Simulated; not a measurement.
## TiO2: from supercell energies to defect levels (Ge on the Ti site)

The calculation used DFT PBE+U, scalar-relativistic, plane waves, PAW. (420 eV cutoff, 2×2×2 k-mesh, shifted by half a step, Gaussian smearing of 0.01 eV, collinear spin in charge +1, -1 alone, U_eff Ti 4.0 eV on d shells)

Host crystal, relaxed:

```yaml
crystal:
  lattice:
    - [-1.90900, 1.90900, 4.88756]
    - [1.90900, -1.90900, 4.88756]
    - [1.90900, 1.90900, -4.88756]
  atoms:
    - { symbol: Ti, position: [0.00000, 0.00000, 0.00000] }
    - { symbol: Ti, position: [0.75000, 0.25000, 0.50000] }
    - { symbol: O, position: [0.95530, 0.45530, 0.50000] }
    - { symbol: O, position: [0.20530, 0.20530, 0.00000] }
    - { symbol: O, position: [0.54470, 0.04470, 0.50000] }
    - { symbol: O, position: [0.79470, 0.79470, 0.00000] }
```

The Ge on the Ti site was set at (0.000, 0.000, 0.000) of the host cell, in a supercell of 30 sites (356 Å³), relaxed at fixed cell in each charge q, from a start with the atoms near it displaced at random. The host's Kohn–Sham gap is 2.62 eV and its static dielectric constant 36.2 (mean). For each charge: the supercell's free energy over the neutral one with q electrons exchanged at the valence band top, F(q) − F(0) + qE_v; the image-charge term; and the term that aligns the potential far from the defect with the host's.

With moments and this functional the run may sit in a state above the lowest one.

```
 q F(q) − F(0) + qE_v (eV) image charge (eV) alignment (eV)
+1                    0.195              0.084          -0.266
 0                    0.000              0.000           0.000
-1                    2.421              0.084           0.015
```

**Question.** Add the terms and find the levels between neighbouring charges, ε(q/q′) = [A(q′) − A(q)]/(q − q′), with and without the two corrections.

**Answer.** A(q): 0.013 eV for +1, 0.000 eV for 0, 2.521 eV for -1.
| level | corrected (eV over E_v) | uncorrected (eV) |
| --- | --- | --- |
| (+1/0) | -0.01 | -0.20 |
| (0/-1) | 2.52 | 2.42 |

As a check, a point charge in a simple cubic cell of this volume has q²αe²/(2εL) = 0.080 q² eV (e² = 14.40 eV Å, α = 2.837, L = 7.09 Å); the shape of the real cell and the anisotropy of ε can change it somewhat. The term grows as q², so it pushes donor levels down and acceptor levels up.

**Question.** Which of these charges is lowest with the Fermi level at the valence band top, at mid-gap and at the conduction band bottom?

**Answer.** The line A(q) + qE_F that lies lowest gives the charge: 0 at E_F = 0.00 eV, 0 at E_F = 1.31 eV, -1 at E_F = 2.62 eV. (+1/0) falls outside this Kohn–Sham gap, so the change of charge isn't reached within it; the real gap is usually wider and may hold a localised level, while a level that comes from a carrier in the host's bands only marks the band edge and moves with it. In charge +1 the cell has partly filled levels, from a carrier spread over the host's bands, a defect level that the small cell broadens into a band, or a degenerate defect level, so the levels beside it are doubtful. In charge +1 the extra carrier may sit in the host's bands, sampled away from their edge; a term of -0.01 eV would put the level beside it at that edge (it also undoes corrections that don't apply to a spread carrier) and isn't included above. Charges beyond those computed could lie lower near the band edges.

Among the charges computed, neutral Ge is lowest over essentially the whole gap, as expected for an isovalent substituent. Ge, like Ti, takes the +4 state in the oxide, so it fills the site without leaving an electron or hole to compensate. Its filled 3d shell is too deep to take part in charge trapping, and its empty 4s states are pushed up by their antibonding interaction with O 2p.

The calculation therefore gives no support for Ge as a deep trap or as a source of free carriers. The (0/-1) level, at 2.52 eV, lies too close to the conduction band to establish a bound acceptor state. The added electron could occupy Ti 3d band states, a Ti-centred polaron or a Ge–O antibonding orbital, and the energies alone don't tell these apart. The small image-charge term reflects the strong lattice polarisability of TiO2, which also weakens any Coulomb binding of carriers. How readily Ge dissolves on this site remains open, since that depends on formation energies against competing oxides.

Wall-clock times with 30 atoms in the input, where recorded: PBE+U single point, 7.2 s on 4 threads of Arm Neoverse V2; PBE+U relaxation (3 runs), 17 s to 2.3 min each on 4 threads of AMD EPYC 9R45 (Zen 5). Launch command: `dft run input.yaml --threads 4 --pin off --max-ram 10240MiB --backend cpu --events-out ev --progress --plain --runs-dir out`. This isn't a like-for-like benchmark. The machines were shared, and the program was a development build.
